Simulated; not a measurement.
# ZrSiRu: computed properties

Method: DFT r2SCAN, scalar-relativistic, plane waves, PAW.

Plane waves to 500 eV, a k mesh through Γ of 6×6×10 on the computed 9-atom cell and Gaussian smearing (0.10 eV); no spin polarisation.

The structure is relaxed at this level of theory with its symmetry kept. Whether it is the stable form of this composition wasn't checked.

```
Zr Si Ru
1.0
     6.67543    0.00000    0.00000
    -3.33771    5.78109    0.00000
     0.00000    0.00000    3.70132
Zr Si Ru
3 3 3
Cartesian
  3.9080 0.0000 1.8507
  1.3837 2.3966 1.8507
  -1.9540 3.3845 1.8507
  0.0000 0.0000 1.8507
  0.0000 3.8541 0.0000
  3.3377 1.9270 0.0000
  1.6303 0.0000 0.0000
  2.5225 4.3692 0.0000
  -0.8152 1.4119 0.0000
```

```
Space group                                                       : P-62m (No. 189)
Volume per atom                                                   : 15.87 Å³
Formation energy from the elements' standard states (uncorrected) : -0.992 eV/atom
Generalised Kohn–Sham band gap                                    : none (metal)
Density of states at the Fermi level                              : 3.88 states/eV per cell
Löwdin character within 0.5 eV of the Fermi level                 : Ru 4d 42 %, Zr 4d 38 %, Si 3p 13 %
Bulk modulus                                                      : 202 GPa
Its pressure derivative                                           : 4.2
Bader charges (e)                                                 : Zr (3 in the cell) 1.64, Si (1 in the cell) 0.05, Si (2 in the cell) -1.07, Ru (3 in the cell) -0.95
```

Run times: 9 of the runs behind this (inputs of 2 to 9 atoms) needed 3 s to 2.3 min of wall time each (median 99 s), on 1 to 4 threads of Intel Xeon Platinum 8488C (Sapphire Rapids), where recorded. Of these: r2SCAN fixed-volume relaxation (4 runs), 88 s to 1.7 min each on 2 threads; r2SCAN cell relaxation, 1.7 min on 2 threads; r2SCAN single point, 2.3 min on 2 threads. This isn't a like-for-like benchmark. Some hosts were shared with other jobs. The program was a development build.
